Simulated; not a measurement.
Cd2TeSe under changes of volume

One of the cells (32.025 Å³/atom); the others are scaled copies at fixed shape and fractional positions:

```
Te Cd Se
1.0
     4.49985    0.00000    0.00000
     0.00000    4.49985    0.00000
     0.00000    0.00000    6.32643
Te Cd Se
1 2 1
Direct
  0.00000 0.00000 0.50000
  0.00000 0.50000 0.23232
  0.50000 0.00000 0.76768
  0.50000 0.50000 0.00000
```

The cell comes from a database or a generator and needn't be the stable form of this composition.

- Program: an electronic-structure code
- Functional: LDA
- Potentials or basis: all-electron LAPW, scalar-relativistic
- Cutoff: 239 eV (chosen from the basis error)
- Basis error allowed: 0.002 eV/atom
- k mesh: 6 × 6 × 4
- Occupations: fermi-dirac, width 0.05 eV
- Spin: no spin polarisation

```csv
volume (Å³/atom),energy over the lowest point (meV/atom),pressure (GPa),largest force (eV/Å)
30.104,0.00,-0.3,0.004
30.744,3.24,-1.3,0.014
31.385,10.26,-2.2,0.024
32.025,20.60,-3.0,0.032
32.666,33.90,-3.7,0.038
33.306,?,?,?
33.947,67.95,-4.8,0.049
```

What does the run at 33.306 Å³/atom give?

Energy over the lowest point 49.78 meV/atom; pressure -4.3 GPa; largest force 0.044 eV/Å.

Worked out: A Birch-Murnaghan fit of order 3 (a polynomial in V^(-2/3)) to the other rows has its minimum at 29.93 Å³/atom, just outside them, with B0 = V·E''(V) = 52 GPa and B' = 4.8 at fixed shape and positions, which overstates the stiffness. It gives 49.77 meV/atom at 33.306 Å³/atom, against the run's 49.78, and -dE/dV = -4.3 GPa, against -4.3.

Energies are extrapolated to zero smearing.

Timing: 7 timed runs behind this (LDA single point; inputs of 4 atoms) took 48 to 53 s of wall time each (median 50 s), on 2 threads of Arm Neoverse V1. Launch command: `dft run input.yaml --threads 2 --pin off --max-ram 6144MiB --backend cpu --events-out ev --progress --plain --runs-dir out`. The hosts were shared, so the times are rough. The program was a development build.
